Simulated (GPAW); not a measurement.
Input of a GPAW 26.7.0 run:

File run.py:

```python
from ase.calculators.mixing import SumCalculator
from ase.filters import FrechetCellFilter
from ase.io import read, write
from ase.optimize import BFGS
from dftd3.ase import DFTD3
from gpaw import GPAW, PW, setup_paths

setup_paths.insert(0, '.')

atoms = read('POSCAR')

calc = GPAW(mode=PW(600),
            xc='PBEsol',
            kpts={'size': (10, 10, 10), 'gamma': True},
            occupations={'name': 'fermi-dirac', 'width': 0.05},
            nbands=9,
            convergence={'density': 1e-05, 'forces': 0.0001},
            maxiter=150,
            txt='gpaw.txt')
atoms.calc = SumCalculator([calc, DFTD3(method='pbesol', damping='d3bj')])
opt = BFGS(FrechetCellFilter(atoms), trajectory='relax.traj', logfile='-')
done = opt.run(fmax=0.02, steps=60)
calc.write('gs.gpw')
write('result.traj', atoms)
print('Converged:', done)
print('Cell:', atoms.cell.cellpar().round(4))
print('Volume:', round(atoms.get_volume(), 4))
print(atoms.get_scaled_positions().round(5))
```

POSCAR

```
As
1.0
    2.7036817444      0.0000000000      0.0000000000
    0.0000000000      2.7036817444      0.0000000000
    0.0000000000      0.0000000000      2.7036817444
As
1
Direct
    0.5000000000      0.5000000000      0.5000000000
```

Potentials or basis: PAW data sets generated in the run's folder for this functional, pw.

Run with:

```console
$ gpaw-setup -f PBEsol As
$ OMP_NUM_THREADS=1 python run.py
```

Question: What does it give for the band gap on the k mesh?

Answer: None (metal or under the smearing width).

Question: Estimate the relaxed cell.

Answer: a = 2.656 Å, b = 2.656 Å, c = 2.656 Å, α = 90.00°, β = 90.00°, γ = 90.00°.

Final structure:
```yaml
crystal:
  lattice:
    - [2.65578, 0.00000, 0.00000]
    - [0.00000, 2.65578, 0.00000]
    - [0.00000, 0.00000, 2.65578]
  atoms:
    - { symbol: As, position: [0.50000, 0.50000, 0.50000] }
```

Caveat: the real-space grid changes only in steps as the cell moves.

The PBEsol+D3(BJ) cell relaxation behind this took 14 s on one thread of Arm Neoverse V2. The host was shared with other jobs.
